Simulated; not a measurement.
Space group P4/nmm:1 (No. 129). a = 4.969 Å, b = 4.969 Å, c = 5.053 Å, α = 90.00°, β = 90.00°, γ = 90.00°
```json
{"atom": "In", "site": "2a", "symmetry": "-4m2", "x": "0.0000", "y": "0.0000", "z": "0.0000"}
{"atom": "Bi", "site": "2c", "symmetry": "4mm", "x": "0.0000", "y": "0.5000", "z": "0.3912"}
```

Equation of state of this InBi structure (not necessarily the ground state), with shape and atoms relaxed at each volume where symmetry leaves them free. It has no gap at any of these volumes. These are results of an electronic-structure code, DFT PBE, scalar-relativistic, plane waves, PAW, not measurements.

Plane waves to 420 eV, a k mesh through Γ of 8×8×10 on the computed 4-atom cell and Gaussian smearing (0.10 eV); no spin polarisation.

```
V (Å³/atom) E − E(largest V) (meV/atom) P (GPa)
     27.448                        38.85     6.02
     28.383                         9.52     4.08
     29.319                        -9.47     2.45
     30.255                       -19.68     1.12
     31.190                       -22.78    -0.01
     32.126                       -20.29    -0.83
     33.062                       -13.71    -1.43
     34.309                         0.00    -2.03
```

Fit a third-order Birch–Murnaghan equation to E(V).

V0 = 31.23 Å³/atom, B0 = 31 GPa, B0' = 6.9.

Spin-orbit coupling is left out, which matters for the bands of heavy elements.

Wall times with 4 atoms in the input, where recorded: PBE fixed-volume relaxation (7 runs), 84 s to 2.2 min each; PBE cell relaxation, 2.4 min. They ran on one thread of Arm Neoverse V2. The times give a sense of scale, and aren't a controlled comparison. The hosts were shared with other jobs. The program was a development build.
